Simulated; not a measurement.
**From three elastic constants to directional properties of Ga₂Pt**

Level of theory: DFT PBEsol, scalar-relativistic, plane waves, PAW. Plane waves to 420 eV; Γ-centred k mesh 12×12×12; Fermi-Dirac smearing of 0.15 eV. No spin polarisation.

The cell, relaxed at this level:
```xyz
3
Lattice="0.0000 2.9616 2.9616 2.9616 0.0000 2.9616 2.9616 2.9616 0.0000" Properties=species:S:1:pos:R:3 pbc="T T T"
Ga    1.4808    1.4808    1.4808
Ga    4.4423    4.4423    4.4423
Pt    0.0000    0.0000    0.0000
```

In a metal, frequencies and elastic constants depend on the k mesh and the smearing, soft modes and shear constants most. Spin–orbit coupling is left out, which can shift energies with elements as heavy as these.

With ions relaxed, on the cubic axes: C11 = 149.4, C12 = 119.0, C44 = 29.6 GPa. The density is 10.693 g/cm³.

Question: Is the crystal stable against strain, and how anisotropic is it?

Answer: Born's conditions hold: C11 + 2C12 = 387.3, C11 − C12 = 30.4 and C44 = 29.6 GPa are all positive. B = (C11 + 2C12)/3 = 129.1 GPa. The two shear moduli are C44 and C′ = (C11 − C12)/2 = 15.2 GPa, so Zener's ratio is A = C44/C′ = 1.95: the tetragonal shear C′ is the soft one, as in many fcc and bcc metals and zincblende crystals. The Cauchy pressure C12 − C44 is 89.4 GPa; it would vanish for pair forces between atoms on inversion centres at zero pressure, and a positive value is usual with metallic or many-body binding, and where atoms off inversion centres relax under shear, which lowers C44.

Question: Give the sound speeds along the three symmetry directions.

Answer: The Christoffel equation gives ρv² for each branch:
```tsv
direction	branch	ρv²	GPa	v (m/s)
[100]	L	C11	149.4	3737
[100]	T (×2)	C44	29.6	1664
[110]	L	(C11 + C12 + 2C44)/2	163.8	3914
[110]	T, u ∥ [001]	C44	29.6	1664
[110]	T, u ∥ [1-10]	(C11 − C12)/2	15.2	1192
[111]	L	(C11 + 2C12 + 4C44)/3	168.6	3971
[111]	T (×2)	(C11 − C12 + C44)/3	20.0	1368
```

Question: How does Young's modulus depend on direction?

Answer: Inverting gives S11 = 22.798, S12 = -10.108, S44 = 33.772 TPa⁻¹. Along a unit vector (l, m, n), 1/E = S11 − 2(S11 − S12 − S44/2)(l²m² + m²n² + n²l²), where the last bracket is 0, 1/4 and 1/3 for [100], [110] and [111]: E = 44, 68 and 83 GPa. With A > 1 the body diagonal is stiffest. For a film on (001), the biaxial modulus is C11 + C12 − 2C12²/C11 = 79 GPa and the normal strain is −2C12/C11 = -1.59 times the in-plane one.

Wall-clock times: PBEsol phonon run, 59 s; PBEsol elastic-constant run (3 atoms), 2.4 min. They ran on one thread of Arm Neoverse V2. Launch command: `dft run input.yaml --threads 1 --pin off --max-ram 3072MiB --backend cpu --events-out ev --progress --plain --runs-dir out`. Each time covers all that its run computed. The hosts were shared, and the program was a development build.
